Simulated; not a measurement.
# CrN (F-43m): a series of runs

Runs on CrN. Level: LDA+U. Tasks: projected density of states.

Program: an electronic-structure code. These are calculated values, not measurements. Logs are shortened: lines on timing, memory, paths and dates and some standing lists are left out, and cuts for length are marked.

## (1) The crystal as given

Symmetry: F-43m, No. 216, cubic system. Conventional cell: a = 4.400 Å, b = 4.400 Å, c = 4.400 Å, α = 90.00°, β = 90.00°, γ = 90.00°. Around Cr (site symmetry -43m) lie 4 N at 1.91 Å. N (site symmetry -43m) is surrounded by 4 Cr at 1.91 Å.

The cell comes from a database or a generator and needn't be the stable form of this composition.

## (2) Projected density of states, LDA+U, collinear spin, ferromagnetic start

Input file input.yaml:

```yaml
crystal:
  lattice:
    - [0.0, 2.19985822, 2.19985822]
    - [2.19985822, 0.0, 2.19985822]
    - [2.19985822, 2.19985822, 0.0]
  atoms:
    - { symbol: Cr, position: [0.75, 0.75, 0.75], spin: 3.0 }
    - { symbol: "N", position: [0.0, 0.0, 0.0] }
hamiltonian:
  xc: lda
  pseudopotentials: { kind: paw }
  hubbard: { sites: [{ species: Cr, l: d, u_eff: 5.0 }] }
magnetization:
  spin_polarized: true
kpoints:
  mp_grid: { grid: [10, 10, 10] }
scf:
  occupations: { method: fermi_dirac, width: 0.05 }
  n_extra_bands: 6
output:
  forces: true
  stress: true
  eigenvalues: true
  dos: { projected: true, de: 0.05, nscf_kmesh: { grid: [15, 15, 15] } }
```

Potentials or basis: built-in PAW.

Launch:

```bash
> dft run input.yaml --threads 2 --pin off --max-ram 5632MiB --backend cpu --events-out ev --progress --plain --runs-dir out
```

Log:

```text
Warning: RAYON_NUM_THREADS=2 ignored (pool sized by the plan → 2); use --threads N
Cr: projections on atomic orbitals take those of the free atom [Ne] 3s2 3p6 3d5 4s1, of charge +0.00 (hamiltonian.pseudopotentials.projection_atoms); the dataset's partial waves leave at most 7.0e-7 of an orbital's norm unspanned inside its sphere
N: projections on atomic orbitals take those of the free atom [He] 2s2 2p3, of charge +0.00 (hamiltonian.pseudopotentials.projection_atoms); the dataset's partial waves leave at most 9.3e-9 of an orbital's norm unspanned inside its sphere
scf.n_extra_bands = 6 over 10 filled bands (N_el = 19.0): the run solves 16 bands
Engine: dft, aarch64-unknown-linux-gnu
Pseudopotentials: kind: paw
Pseudopotential: Cr, paw, valence charge 14, recommended cutoff 420 eV (normal), Cr.paw
Pseudopotential: N, paw, valence charge 5, recommended cutoff 420 eV (normal), N.paw
Functional definition: SPW92
  exchange = slater_x
  correlation = pw_c
Crystal: 2 atoms, lattice volume = 21.292 Å³
Basis set: ecut = 420 eV, 411 PW (Γ)
Bands: 16, of which v1, the nominal top of the filled ones, is band 10 counted from 1 (9 counted from 0)
Symmetry: 24 space group operations
Space group: F-43m (ITA 216), of the structure as read, at distance tolerance 2.8e-5 Å
Magnetic group: BNS 216.74 (UNI 1576), of the structure as read, at distance tolerance 2.8e-5 Å
k-points: 47 of 1000 (time reversal used)
Non-local potential: Cr, projectors of the file, l = 0: 3, l = 1: 2, l = 2: 3, l = 3: 1
Non-local potential: N, projectors of the file, l = 0: 2, l = 1: 2, l = 2: 1
PAW form: soft (Blöchl's): semilocal exchange-correlation on the pseudo side does not see the compensation charge
PAW frozen core: Cr, regenerated for the run's functional, and the local potential with it (the file was generated under x = pbe(κ = 0.804, μ = 0.2195149727645171), c = pbe(β = 0.06672455060314922))
PAW frozen core: N, regenerated for the run's functional, and the local potential with it (the file was generated under x = pbe(κ = 0.804, μ = 0.2195149727645171), c = pbe(β = 0.06672455060314922))
PAW one-centre angular grid: Cr, 590 points (default); XC on 64 Gauss nodes
PAW one-centre angular grid: N, 110 points (default); XC on 64 Gauss nodes
Initial density: superposition of atomic densities (chi_scale 0.1, normalization cell, long waves kept (reshape's long-wave potential 0.00 eV rms))
Starting moments: Σ|m| = 3 μB on 1 of 2 sites
Initial wavefunctions: pseudopotential atomic-orbital guess
Functional: x = slater, c = lda
SCF iter   1: F=—  HF=-3694.336606 eV  |F-HF|=—  |Δ(HF+E_count)|=         —  Δρ=8.47e-2 (↑8.47e-2 ↓8.24e-2)  dr2=5.38e0  dr2_m=2.67e-1  M=3.000 μB ∫|m|=3.323 μB  β_m=0.30  ethr=3.10e-3  ⟨swp⟩=3.8  Hψ=6406  notcnv=0
preconditioner: auto → none  [metal: Δε(μ)=0.069 eV  Ē_g=13.528 eV  σ=0.050 eV  W_gap=0.33  n_scr=8 (ndim 8)  ℏωp=26.7 eV  f_vac=0.000  D(μ)=0.70/eV (n_scr^D=0)  sad-step TF]
SCF iter   2: F=—  HF=-3693.691769 eV  |F-HF|=—  |Δ(HF+E_count)|=   6.45e-1  Δρ=4.71e-2 (↑2.47e-2 ↓4.71e-2)  dr2=7.97e-1  dr2_m=1.19e-1  M=3.000 μB ∫|m|=3.494 μB  β_m=1.00  ethr=3.10e-3  ⟨swp⟩=2.7  Hψ=3374  notcnv=0  defer=120
SCF iter   3: F=—  HF=-3693.694770 eV  |F-HF|=—  |Δ(HF+E_count)|=   3.00e-3  Δρ=1.88e-2 (↑1.88e-2 ↓1.51e-2)  dr2=6.57e-2  dr2_m=2.32e-2  M=3.000 μB ∫|m|=3.678 μB  β_m=1.00  ethr=3.10e-3  ⟨swp⟩=2.2  Hψ=2305  notcnv=0  defer=126
SCF iter   4: F=—  HF=-3693.693618 eV  |F-HF|=—  |Δ(HF+E_count)|=   1.15e-3  Δρ=5.44e-3 (↑5.44e-3 ↓3.88e-3)  dr2=1.01e-2  dr2_m=9.90e-4  M=3.000 μB ∫|m|=3.720 μB  β_m=0.30  ethr=3.46e-4  ⟨swp⟩=2.6  Hψ=2683  notcnv=0  defer=126
SCF iter   5: F=—  HF=-3693.724524 eV  |F-HF|=—  |Δ(HF+E_count)|=   3.09e-2  Δρ=6.89e-3 (↑6.89e-3 ↓1.31e-3)  dr2=1.04e-2  dr2_m=2.52e-3  M=3.000 μB ∫|m|=3.753 μB  β_m=1.00  ethr=5.30e-5  ⟨swp⟩=2.4  Hψ=2724  notcnv=0  defer=126
SCF iter   6: F=—  HF=-3693.736986 eV  |F-HF|=—  |Δ(HF+E_count)|=   1.25e-2  Δρ=8.95e-4 (↑8.95e-4 ↓7.95e-4)  dr2=1.27e-4  dr2_m=9.39e-5  M=3.000 μB ∫|m|=3.764 μB  β_m=1.00  ethr=5.30e-5  ⟨swp⟩=2.1  Hψ=2249  notcnv=0  defer=126
SCF iter   7: F=—  HF=-3693.747000 eV  |F-HF|=—  |Δ(HF+E_count)|=   1.00e-2  Δρ=5.35e-4 (↑5.35e-4 ↓2.44e-4)  dr2=2.42e-5  dr2_m=2.26e-5  M=3.000 μB ∫|m|=3.770 μB  β_m=0.30  ethr=6.70e-7  ⟨swp⟩=2.4  Hψ=2059  notcnv=0  defer=126
Mixer restart at iter 7: flushing history
spin-set hold released at iteration 7 (site moments contracting): the magnetisation degrees of freedom join the quasi-Newton model from the next iteration; the mixer history was flushed
SCF iter   8: F=—  HF=-3693.752351 eV  |F-HF|=—  |Δ(HF+E_count)|=   5.35e-3  Δρ=5.16e-4 (↑5.16e-4 ↓4.49e-4)  dr2=7.96e-6  dr2_m=3.68e-5  M=3.000 μB ∫|m|=3.773 μB  β_m=0.65  ethr=1.27e-7  ⟨swp⟩=2.0  Hψ=2381  notcnv=0  defer=126
SCF iter   9: F=—  HF=-3693.758377 eV  |F-HF|=—  |Δ(HF+E_count)|=   6.03e-3  Δρ=9.03e-4 (↑9.03e-4 ↓3.30e-4)  dr2=2.83e-4  dr2_m=2.41e-5  M=3.000 μB ∫|m|=3.783 μB  β_m=0.58  ethr=4.19e-8  ⟨swp⟩=3.1  Hψ=2698  notcnv=0  defer=126
SCF iter  10: F=—  HF=-3693.758356 eV  |F-HF|=—  |Δ(HF+E_count)|=   2.00e-5  Δρ=5.21e-4 (↑5.21e-4 ↓4.51e-4)  dr2=1.72e-4  dr2_m=4.63e-6  M=3.000 μB ∫|m|=3.781 μB  β_m=0.48  ethr=4.19e-8  ⟨swp⟩=2.5  Hψ=2477  notcnv=0  defer=126
SCF iter  11: F=—  HF=-3693.758335 eV  |F-HF|=—  |Δ(HF+E_count)|=   2.11e-5  Δρ=2.24e-4 (↑1.58e-4 ↓2.24e-4)  dr2=2.39e-5  dr2_m=1.60e-6  M=3.000 μB ∫|m|=3.782 μB  β_m=0.58  ethr=4.19e-8  ⟨swp⟩=2.0  Hψ=2278  notcnv=0  defer=126
SCF iter  12: F=—  HF=-3693.758335 eV  |F-HF|=—  |Δ(HF+E_count)|=   7.17e-7  Δρ=5.89e-5 (↑5.89e-5 ↓5.44e-5)  dr2=2.10e-6  dr2_m=1.16e-7  M=3.000 μB ∫|m|=3.782 μB  β_m=0.79  ethr=4.19e-8  ⟨swp⟩=2.1  Hψ=1780  notcnv=0  defer=126
SCF iter  13: F=—  HF=-3693.758335 eV  |F-HF|=—  |Δ(HF+E_count)|=   1.32e-8  Δρ=2.14e-5 (↑2.14e-5 ↓6.37e-6)  dr2=1.41e-7  dr2_m=1.48e-8  M=3.000 μB ∫|m|=3.782 μB  β_m=0.90  ethr=1.11e-8  ⟨swp⟩=1.3  Hψ=1484  notcnv=0  defer=126
SCF iter  14: F=-3693.758335 eV  HF=-3693.758335 eV  |F-HF|=3.06e-10  |Δ(HF+E_count)|=   5.35e-9  Δρ=2.12e-6 (↑2.12e-6 ↓6.84e-7)  dr2=6.29e-10  dr2_m=3.17e-10  M=3.000 μB ∫|m|=3.782 μB  ethr=5.26e-10  ⟨swp⟩=6.0  Hψ=5119  notcnv=0
SCF 1 converged in 14 iterations: F = -3693.758335 eV  dr2 = 6.29e-10
NSCF: frozen V_eff on 120 k-points
SCF converged after 14 iterations
Magnetization: 3.0000 μB (11.0000 up, 8.0000 down)
Absolute magnetization: 3.7822 μB (∫|ρ↑−ρ↓|, with the PAW one-centre terms)
Spin contamination: 0.2049 ħ² per cell (⟨S²⟩ above its minimum at these occupations)
Per-site moments (μB) at R_I (Å): [(2.564374716831939, 0.7858674050881566), (-0.36756023396432363, 0.7858674050881566)]
Free energy (F): -3693.758335 eV
Harris-Foulkes:  -3693.758335 eV  (|F-HF|=3.06e-10)
Internal energy: -3693.752691 eV  (E = F + TS)
E sigma→0 (E₀):  -3693.755513 eV
Entropy (-TS):   -0.005644 eV (-2.822 meV/atom)
Fermi energy:    13.743818 eV
--- Per-component energies (eV) ---
  E_band       = -209.327680
  E_kinetic    = 474.074593
  E_local      = -1714.749850  (includes V_loc(G=0)·N_el)
  E_nonlocal   = 135.433142
  E_hartree    = 708.729485
  E_xc         = -197.119086
  E_vxc        = -252.606113  (∫ρ·V_xc dr)
  E_hubbard    = 3.209437  (on-site DFT+U / exact-exchange correction)
  E_vhub       = -5.226716  (the Hubbard potential's part of the band-sum identity)
  E_paw        = -1261.933572  (= ΣΔE_a)
  E_vpaw       = -263.713021  (= ΣTr[D̂ρ^β])
  E_aug_tail   = 0.000435  (compensation charges beyond the density's cutoff)
  E_ewald      = -1841.842444
  E_core_change = 0.445169  (= ΣΔE_core)
  E_smearing   = -0.005644  (= −TS)
  E_closure    = -0.000000  (closes the sum)
  Σ components = -3693.758335   (vs F -3693.758335, Δ=0.00e0)
--- Forces (eV/Å), atoms counted from 1 ---
  atom   1  Cr     0.00000000    -0.00000000    -0.00000000
  atom   2  N     -0.00000000     0.00000000     0.00000000
  max |Σ_I F_I| component: 1.08e-16 eV/Å
--- Stress (GPa, compression-positive) ---
       15.176093       0.000000       0.000000
        0.000000      15.176093      -0.000000
        0.000000      -0.000000      15.176093
  P = ⅓ Tr σ = 15.1761 GPa (151.761 kbar)
--- Band table (eV; the first three rows and the last of 94) ---
  k-point 0 ↑: bands = ["-58.9737", "-30.6252", "-30.6252", "-30.6252", "-2.5987", "7.2499", "7.2499", "7.2499", "9.9423", "9.9423", "15.9301", "17.2447", "17.2447", "17.2447", "28.2358", "28.2358"]
  k-point 1 ↑: bands = ["-58.9721", "-30.6409", "-30.6275", "-30.6275", "-2.4746", "7.1026", "7.3138", "7.3138", "9.9214", "9.9214", "16.1126", "17.1336", "17.1368", "17.1368", "27.0649", "28.4034"]
  k-point 2 ↑: bands = ["-58.9688", "-30.6817", "-30.6335", "-30.6335", "-2.1513", "6.8269", "7.4481", "7.4481", "9.9390", "9.9390", "15.4454", "16.8089", "16.8089", "17.9365", "25.1129", "28.6157"]
  k-point 46 ↓: bands = ["-55.7888", "-27.7000", "-27.6469", "-27.6148", "-0.7502", "8.1254", "9.2023", "9.8835", "14.3542", "16.4453", "17.8647", "17.9261", "18.9505", "23.6362", "25.5478", "27.9722"]
Occupation matrices written to <dir>
```

Run time: 6.3 s. Hardware: 2 threads of Arm Neoverse V2, shared host; peak memory 0.31 GiB.

Results:

```
Free energy                          : -3693.7583 eV
Pressure                             : 15.2 GPa
Band gap on the k mesh               : none (metal or under the smearing width)
Net moment                           : 3.00 μB per cell
Absolute moment                      : 3.78 μB per cell
Site moments                         : Cr +2.56; N -0.37 μB
Density of states at the Fermi level : 0.63 states/eV per cell
```

Levels at points of the mesh, in eV from the Fermi level:
Spin up:
| k point | band 8 | band 9 | band 10 | band 11 | band 12 | band 13 | band 14 | band 15 |
| --- | --- | --- | --- | --- | --- | --- | --- | --- |
| (0.00, 0.00, 0.00) | -6.49 | -3.80 | -3.80 | 2.19 | 3.50 | 3.50 | 3.50 | 14.49 |
| (0.00, 0.00, -0.50) | -6.23 | -3.08 | -3.08 | -1.43 | 1.77 | 1.77 | 6.96 | 9.01 |
| (0.00, -0.50, -0.50) | -4.37 | -3.65 | -3.14 | -0.91 | -0.54 | -0.54 | 7.07 | 10.93 |
Spin down:
```tsv
k point	band 6	band 7	band 8	band 9	band 10	band 11
(0.00, 0.00, 0.00)	-4.52	-4.52	-4.52	2.78	3.35	3.35
(0.00, 0.00, -0.50)	-6.33	-4.11	-4.11	2.78	3.61	3.61
(0.00, -0.50, -0.50)	-6.31	-3.71	-3.71	0.45	3.76	4.02
```

States per cell in windows of 1 eV (zero at the Fermi level; states under -8 eV left out):
| from (eV) | up | down | Cr 3d down | Cr 3d up | N 2p down | N 2p up | Cr 4s up | Cr 4s down |
| --- | --- | --- | --- | --- | --- | --- | --- | --- |
| -8.0 | 0.81 | 0.00 | 0.00 | 0.40 | 0.00 | 0.37 | 0.04 | 0.00 |
| -7.0 | 0.92 | 0.31 | 0.05 | 0.52 | 0.23 | 0.38 | 0.01 | 0.02 |
| -6.0 | 0.86 | 0.68 | 0.12 | 0.43 | 0.50 | 0.40 | 0.02 | 0.04 |
| -5.0 | 0.40 | 1.58 | 0.33 | 0.22 | 1.21 | 0.16 | 0.01 | 0.02 |
| -4.0 | 1.51 | 0.44 | 0.05 | 1.35 | 0.37 | 0.12 | 0.01 | 0.00 |
| -3.0 | 0.37 | 0.00 | 0.00 | 0.30 | 0.00 | 0.06 | 0.01 | 0.00 |
| -2.0 | 0.53 | 0.00 | 0.00 | 0.30 | 0.00 | 0.17 | 0.02 | 0.00 |
| -1.0 | 0.49 | 0.00 | 0.00 | 0.28 | 0.00 | 0.14 | 0.00 | 0.00 |
| 0.0 | 0.74 | 0.23 | 0.19 | 0.37 | 0.00 | 0.29 | 0.00 | 0.01 |
| 1.0 | 0.78 | 0.37 | 0.31 | 0.34 | 0.02 | 0.37 | 0.00 | 0.01 |
| 2.0 | 0.39 | 0.69 | 0.62 | 0.15 | 0.03 | 0.19 | 0.01 | 0.01 |
| 3.0 | 0.10 | 1.58 | 1.39 | 0.03 | 0.08 | 0.05 | 0.01 | 0.03 |
| 4.0 | 0.07 | 0.98 | 0.75 | 0.00 | 0.11 | 0.01 | 0.03 | 0.03 |
| 5.0 | 0.11 | 1.03 | 0.75 | 0.00 | 0.20 | 0.02 | 0.06 | 0.01 |
| 6.0 | 0.20 | 0.33 | 0.18 | 0.01 | 0.07 | 0.02 | 0.11 | 0.05 |
| 7.0 | 0.37 | 0.19 | 0.02 | 0.01 | 0.01 | 0.02 | 0.15 | 0.10 |

Eigenvalues of the final occupation matrices:
```
  site  spin  trace               eigenvalues
site 1     1   4.02  0.72 0.72 0.72 0.93 0.93
site 1     2   0.64  0.08 0.08 0.16 0.16 0.16
```

Caveat: the magnetic or orbital state may not be the lowest; the pressure holds a Pulay correction of +0.7 GPa for the finite cutoff; a cell with one magnetic atom can't hold antiferromagnetic order, which such compounds often take; the PAW data sets come from PBE, with cores solved anew for the run's functional, which leaves a small shift of forces and pressure; the density of states is complete only up to the lowest level of the last band computed. The state reached can hang on the start; a lower one may exist.

## (3) Projected density of states, LDA+U, collinear spin, ferromagnetic start

input.yaml: that of step 2 with these lines changed.

```diff
@@ -11,3 +11,3 @@
   pseudopotentials: { kind: paw }
-  hubbard: { sites: [{ species: Cr, l: d, u_eff: 5.0 }] }
+  hubbard: { sites: [{ species: Cr, l: d, u_eff: 6.0 }] }
 magnetization:
```

Potentials or basis: built-in PAW.

Launch:

```bash
> dft run input.yaml --threads 2 --pin off --max-ram 5632MiB --backend cpu --events-out ev --progress --plain --runs-dir out
```

Wall time 6.4 s (2 threads of Arm Neoverse V2, shared host); peak memory 0.31 GiB.

Results (log left out):

```
Free energy                          : -3693.1315 eV
Pressure                             : 18.3 GPa
Band gap on the k mesh               : none (metal or under the smearing width)
Net moment                           : 3.00 μB per cell
Absolute moment                      : 3.93 μB per cell
Site moments                         : Cr +2.63; N -0.44 μB
Density of states at the Fermi level : 0.60 states/eV per cell
```

Levels at points of the mesh, in eV from the Fermi level:
Spin up:
| k point | band 9 | band 10 | band 11 | band 12 | band 13 | band 14 |
| --- | --- | --- | --- | --- | --- | --- |
| (0.00, 0.00, 0.00) | -4.09 | -4.09 | 2.34 | 3.59 | 3.59 | 3.59 |
| (0.00, 0.00, -0.50) | -3.29 | -3.29 | -1.46 | 1.84 | 1.84 | 7.10 |
| (0.00, -0.50, -0.50) | -3.72 | -3.43 | -0.91 | -0.55 | -0.55 | 7.21 |
Spin down:
| k point | band 6 | band 7 | band 8 | band 9 | band 10 | band 11 |
| --- | --- | --- | --- | --- | --- | --- |
| (0.00, 0.00, 0.00) | -4.27 | -4.27 | -4.27 | 2.91 | 4.03 | 4.03 |
| (0.00, 0.00, -0.50) | -6.20 | -3.89 | -3.89 | 3.30 | 4.27 | 4.27 |
| (0.00, -0.50, -0.50) | -6.10 | -3.58 | -3.58 | 0.95 | 4.31 | 4.63 |

States per cell in windows of 0.5 eV (zero at the Fermi level; states under -8 eV left out):
```csv
from (eV),up,down,Cr 3d down,Cr 3d up,N 2p down,N 2p up,Cr 4s up,Cr 4s down
-8.0,0.31,0.00,0.00,0.18,0.00,0.12,0.01,0.00
-7.5,0.44,0.00,0.00,0.22,0.00,0.19,0.02,0.00
-7.0,0.10,0.00,0.00,0.04,0.00,0.05,0.01,0.00
-6.5,0.86,0.07,0.01,0.51,0.06,0.33,0.01,0.00
-6.0,0.55,0.70,0.10,0.30,0.53,0.22,0.01,0.04
-5.5,0.29,0.20,0.04,0.15,0.15,0.13,0.01,0.01
-5.0,0.20,0.20,0.03,0.09,0.17,0.10,0.00,0.01
-4.5,0.47,0.88,0.18,0.40,0.68,0.06,0.01,0.01
-4.0,0.79,0.95,0.15,0.68,0.78,0.09,0.01,0.00
-3.5,0.65,0.00,0.00,0.55,0.00,0.08,0.01,0.00
-3.0,0.19,0.00,0.00,0.14,0.00,0.04,0.00,0.00
-2.5,0.01,0.00,0.00,0.01,0.00,0.00,0.00,0.00
-2.0,0.26,0.00,0.00,0.15,0.00,0.08,0.01,0.00
-1.5,0.26,0.00,0.00,0.14,0.00,0.09,0.01,0.00
-1.0,0.16,0.00,0.00,0.09,0.00,0.06,0.00,0.00
-0.5,0.32,0.00,0.00,0.18,0.00,0.09,0.00,0.00
0.0,0.31,0.00,0.00,0.16,0.00,0.12,0.00,0.00
0.5,0.40,0.01,0.01,0.18,0.00,0.18,0.00,0.00
1.0,0.41,0.19,0.16,0.18,0.00,0.20,0.00,0.01
1.5,0.38,0.19,0.16,0.15,0.01,0.19,0.00,0.01
2.0,0.26,0.18,0.15,0.10,0.01,0.13,0.01,0.01
2.5,0.15,0.18,0.15,0.06,0.01,0.08,0.00,0.01
3.0,0.08,0.37,0.32,0.03,0.02,0.05,0.00,0.01
3.5,0.03,0.65,0.58,0.01,0.03,0.01,0.01,0.02
4.0,0.03,0.96,0.83,0.00,0.05,0.01,0.01,0.03
4.5,0.03,0.36,0.30,0.00,0.02,0.01,0.02,0.01
5.0,0.04,0.66,0.54,0.00,0.06,0.01,0.02,0.01
5.5,0.05,0.67,0.52,0.00,0.11,0.01,0.03,0.00
6.0,0.07,0.43,0.31,0.00,0.08,0.01,0.04,0.01
6.5,0.10,0.29,0.18,0.00,0.07,0.01,0.06,0.03
7.0,0.17,0.08,0.02,0.00,0.01,0.01,0.08,0.04
7.5,0.19,0.10,0.01,0.00,0.01,0.01,0.07,0.05
```

Eigenvalues of the final occupation matrices:
```tsv
site	spin	trace	eigenvalues
site 1	1	4.06	0.73 0.73 0.73 0.94 0.94
site 1	2	0.59	0.07 0.07 0.15 0.15 0.15
```

Caveat: the magnetic or orbital state may not be the lowest; the pressure holds a Pulay correction of +0.7 GPa for the finite cutoff; a cell with one magnetic atom can't hold antiferromagnetic order, which such compounds often take; the PAW data sets come from PBE, with cores solved anew for the run's functional, which leaves a small shift of forces and pressure; the density of states is complete only up to the lowest level of the last band computed. The state reached can hang on the start; a lower one may exist.

(Continued in part 2 of 2.)
